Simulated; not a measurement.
# ⁴³Ca fingerprints of the forms of CaTiO3

Method: Kohn–Sham DFT, r2SCAN, plane waves and PAW, scalar-relativistic, 500 eV cutoff. Q(⁴³Ca) = -40.80 mb, I = 7/2. The cells come from the Materials Project (computed, not necessarily observed phases), with the atoms as given. Spin–orbit coupling is left out.

**Question.** Rank the structures by their largest ⁴³Ca |C_Q|, smallest first.
A.
CaTiO3
```cif
data_CaTiO3
_symmetry_space_group_name_H-M 'Pnma'
_symmetry_Int_Tables_number 62
_cell_length_a 5.4628
_cell_length_b 7.6364
_cell_length_c 5.3720
_cell_angle_alpha 90.000
_cell_angle_beta 90.000
_cell_angle_gamma 90.000
loop_
_atom_site_label
_atom_site_type_symbol
_atom_site_symmetry_multiplicity
_atom_site_Wyckoff_symbol
_atom_site_fract_x
_atom_site_fract_y
_atom_site_fract_z
Ca Ca 4 c 0.5424 0.7500 0.5091
Ti Ti 4 b 0.5000 0.5000 0.0000
O9 O 4 c 0.4813 0.7500 0.0768
O13 O 8 d 0.7896 0.9598 0.7903
```
B.
CaTiO3
Space group Cmcm (No. 63); a = 7.6126, b = 7.6929, c = 7.6851 Å.

```csv
site,Wyckoff,site symmetry,x,y,z
Ca1,4c,m2m,0.5000,0.9856,0.2500
Ca3,4c,m2m,0.5000,0.4891,0.2500
Ti,8d,-1,0.2500,0.2500,0.5000
O9,8g,..m,0.7049,0.7552,0.2500
O13,8f,m..,0.5000,0.2088,0.0440
O17,8e,2..,0.2058,0.0000,0.0000
```

**Answer.** A (1.94 MHz), B (4.15 MHz).

Run times: of two timed runs behind this (inputs of 20 atoms), the shorter took 58 s of wall time and the longer 80 s, on one thread of Arm Neoverse V1 or Arm Neoverse V2. Launch command: `dft run input.yaml --threads 1 --pin off --max-ram 2560MiB --backend cpu --events-out ev --progress --plain --runs-dir out`. The hosts were shared with other jobs. The program was a development build.
